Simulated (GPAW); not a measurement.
A run of GPAW 26.7.0 is set up as follows.

The input run.py:

```python
from ase.eos import EquationOfState
from ase.io import Trajectory
from ase.spacegroup import crystal
from ase.units import GPa
from gpaw import GPAW, PW

# As 4c
# Al 4a
atoms = crystal(['As', 'Al'],
                basis=[[0.25, 0.25, 0.25],
                       [0.0, 0.0, 0.0]],
                spacegroup=216, setting=1,  # F-43m
                cellpar=[5.6608, 5.6608, 5.6608, 90.0, 90.0, 90.0],
                primitive_cell=True)

traj = Trajectory('eos.traj', 'w')
volumes, energies = [], []
for x in [0.94, 0.96, 0.98, 1.0, 1.02, 1.04, 1.06]:
    a = atoms.copy()
    a.set_cell(atoms.cell * x**(1 / 3), scale_atoms=True)
    calc = GPAW(mode=PW(600),
                xc='mBEEF',
                kpts={'size': (8, 8, 8), 'gamma': True},
                occupations={'name': 'fermi-dirac', 'width': 0.05},
                nbands=11,
                convergence={'density': 1e-05, 'energy': 1e-05},
                maxiter=150,
                txt=f'eos-{x:.2f}.txt')
    a.calc = calc
    energies.append(a.get_potential_energy(force_consistent=True))
    volumes.append(a.get_volume())
    p = -a.get_stress()[:3].mean() / GPa
    calc.write(f'eos-{x:.2f}.gpw')
    traj.write(a)
    print(f'{x:.2f} {volumes[-1]:10.4f} A^3 {energies[-1]:14.6f} eV {p:9.3f} GPa', flush=True)

v0, e0, B = EquationOfState(volumes, energies, eos='birchmurnaghan').fit()
print(f'V0 = {v0:.4f} A^3, E0 = {e0:.6f} eV, B0 = {B / GPa:.2f} GPa')
```

Potentials or basis: GPAW PAW data sets (gpaw-data 1.2.1), pw.

Run with:

```sh
$ OMP_NUM_THREADS=1 python run.py
```

**Question.** What does it give for the bulk modulus?

**Answer.** 77 GPa (rough).

**Question.** What does it give for the equilibrium volume?

**Answer.** 22.88 Å³/atom (rough: see the caveat).

Energy against volume, from the lowest point:
```tsv
volume (Å³/atom)	energy (meV/atom)
21.314	28.30
21.768	13.52
22.221	4.35
22.675	0.00
23.128	0.22
23.582	4.48
24.035	12.48
```

Caveat: the PAW data sets were made with another functional, which shifts forces and pressure a little.

Cost: the mBEEF equation of state behind this (2 atoms in its input) took 6.6 min of wall time on one thread of Arm Neoverse V1. The host was shared, so the time is rough.
